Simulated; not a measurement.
# Stress against strain in BP

```
CELL_PARAMETERS angstrom
0.00000 2.26900 2.26900
2.26900 0.00000 2.26900
2.26900 2.26900 0.00000
ATOMIC_POSITIONS crystal
B 0.00000 0.00000 0.00000
P 0.75000 0.75000 0.75000
```

Atoms are numbered in the order listed.

Conventional cell: a = 4.538 Å, b = 4.538 Å, c = 4.538 Å, α = 90.00°, β = 90.00°, γ = 90.00°. B (atom 1) has 4 P at 1.97 Å as nearest neighbours. P (atom 2) has 4 B at 1.97 Å as nearest neighbours.

The cell is COD entry 9008835, as deposited and not checked against the literature; nothing was relaxed.

Computed with an electronic-structure code, DFT, PBE, all-electron LAPW, scalar-relativistic.

Sampling and basis: a Γ-centred 15×15×15 k mesh, Fermi–Dirac smearing of 0.05 eV, basis error target 1 meV/atom, no spin polarisation.

The strain is applied along the Cartesian axes of the cell as listed (the other components stay zero). Fractional coordinates are held (clamped ions).

σ is the change of stress from the unstrained cell, whose pressure is 1.09 GPa (positive in compression); in σ tension is positive, so slopes are stress–strain coefficients at that pressure.

Only quantities that a quadratic follows smoothly over the whole series are listed; rougher ones are left out.

| εzz | σzz (GPa) | σxx (GPa) |
| --- | --- | --- |
| -0.0300 | -10.67 | -2.67 |
| -0.0200 | -7.04 | -1.69 |
| 0.0000 | 0.00 | 0.00 |
| 0.0100 | 3.41 | 0.73 |
| 0.0200 | 6.74 | 1.39 |
| 0.0300 | 10.00 | 1.97 |

(1) Fit the series and read off the stiffness at zero strain.

(2) One run, at εzz = -0.0100, is withheld. Predict its row.

## Answers

(1) Least-squares fits y = p0 + p1 x + p2 x² to the rows give σzz (GPa): p1 = 345, p2 = -370; σxx (GPa): p1 = 77.2, p2 = -390. So C11 = 345 GPa and C12 = 77 GPa, which gives B = (C11 + 2 C12)/3 = 166 GPa.

(2) The fits give -3.48, -0.81; the run gave -3.48, -0.81.

Run times: 7 timed runs behind this (inputs of 2 atoms) took 14 to 24 s of wall time each (median 23 s), on one thread of Intel Xeon Platinum 8488C (Sapphire Rapids), where recorded. Launch command of the longest: `dft run input.yaml --threads 1 --pin off --max-ram 3072MiB --backend cpu --events-out ev --progress --plain --runs-dir out`. Some hosts were shared with other jobs. The program was a development build.
